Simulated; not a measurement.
Sr3Hg under changes of volume

One of the cells (41.889 Å³/atom); the others are scaled copies at fixed shape and fractional positions:

```
Hg Sr
1.0
     5.51300    0.00000    0.00000
     0.00000    5.51300    0.00000
     0.00000    0.00000    5.51300
Hg Sr
1 3
Direct
  0.00000 0.00000 0.00000
  0.00000 0.50000 0.50000
  0.50000 0.00000 0.50000
  0.50000 0.50000 0.00000
```

The cell comes from a database or a generator and needn't be the stable form of this composition.

```yaml
Program: an electronic-structure code
Functional: PBE
Potentials_or_basis: built-in PAW
Cutoff: "420 eV (not typed: the program's choice for these potentials)"
k_mesh: 5 × 5 × 5
Occupations: fermi-dirac, width 0.05 eV
Spin: no spin polarisation
```

```csv
volume (Å³/atom),energy over the lowest point (meV/atom),pressure (GPa)
39.376,5.18,0.9
40.214,1.75,0.5
41.052,0.08,0.2
41.889,0.00,-0.1
42.727,1.36,-0.4
43.565,?,?
44.403,7.90,-0.8
```

Problem. What does the run at 43.565 Å³/atom give?

Solution. Energy over the lowest point 4.04 meV/atom; pressure -0.6 GPa.

Worked out: A Birch-Murnaghan fit of order 3 (a polynomial in V^(-2/3)) to the other rows has its minimum at 41.51 Å³/atom with B0 = V·E''(V) = 14.3 GPa and B' = 3.8. It gives 4.04 meV/atom at 43.565 Å³/atom, against the run's 4.04, and -dE/dV = -0.6 GPa, against -0.6.

Energies are extrapolated to zero smearing.

Time and hardware: 7 timed runs behind this (PBE single point; inputs of 4 atoms) took 6 to 8.9 s of wall time each (median 7 s), on 2 threads of Intel Xeon at 2.5 GHz (Skylake/Cascade Lake). Launch command: `dft run input.yaml --threads 2 --pin off --max-ram 5120MiB --backend cpu --events-out ev --progress --plain --runs-dir out`. The hosts were shared, so the times are rough. The program was a development build.
